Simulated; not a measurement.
The system is WO3.

```
W O
1.0
     3.80620    0.00000    0.00000
     0.00000    3.80620    0.00000
     0.00000    0.00000    3.80620
W O
1 3
Direct
  0.00000 0.00000 0.00000
  0.50000 0.00000 0.00000
  0.00000 0.50000 0.00000
  0.00000 0.00000 0.50000
```

The cell comes from a database or a generator and needn't be the stable form of this composition.

| Item | Value |
| --- | --- |
| Program | unnamed code |
| Task | relaxation of cell and atoms |
| Functional | BLYP |
| Potentials or basis | built-in PAW |
| Cutoff | 420 eV (not typed: the program's choice for these potentials) |
| k mesh | 7 × 7 × 7 |
| Occupations | fermi-dirac, width 0.05 eV |
| Spin | no spin polarisation |

At the start: volume 13.79 Å³/atom.

Problem. How do energy, volume and symmetry change on relaxing?

Solution. It ends after 6 steps and the volume is 14.29 Å³/atom (+3.7 %); space group Pm-3m (No. 221, to 0.05 Å).

The path:
```
step  energy change (eV)  largest force (eV/Å)  volume (Å³)
   1              0.0000                0.0000        55.14
   2             -0.0411                0.0000        57.23
   3             -0.0419                0.0000        57.10
   4             -0.0529                0.0000        57.10
   5             -0.0526                0.0000        57.17
   6             -0.0532                0.0000        57.17
```

Final structure:
```
CELL_PARAMETERS angstrom
3.85237 0.00000 0.00000
0.00000 3.85237 0.00000
0.00000 0.00000 3.85237
ATOMIC_POSITIONS crystal
W 0.00000 0.00000 0.00000
O 0.50000 0.00000 0.00000
O 0.00000 0.50000 0.00000
O 0.00000 0.00000 0.50000
```

Caveat: the plane-wave basis is chosen anew once the cell has moved, so the energies of steps on either side of that aren't comparable; the pressure holds a Pulay correction of +0.7 GPa for the finite cutoff; the PAW data sets come from PBE, with cores solved anew for the run's functional, which leaves a small shift of forces and pressure.

Cost: a run of the BLYP cell relaxation behind this (4 atoms in its input) needed 7.1 s on one thread of Intel Xeon at 2.3 GHz, with a peak memory of 0.35 GiB. Command: `dft run input.yaml --threads 1 --pin off --max-ram 3584MiB --backend cpu --events-out ev --progress --plain --runs-dir out`. The host was shared, and the program was a development build.
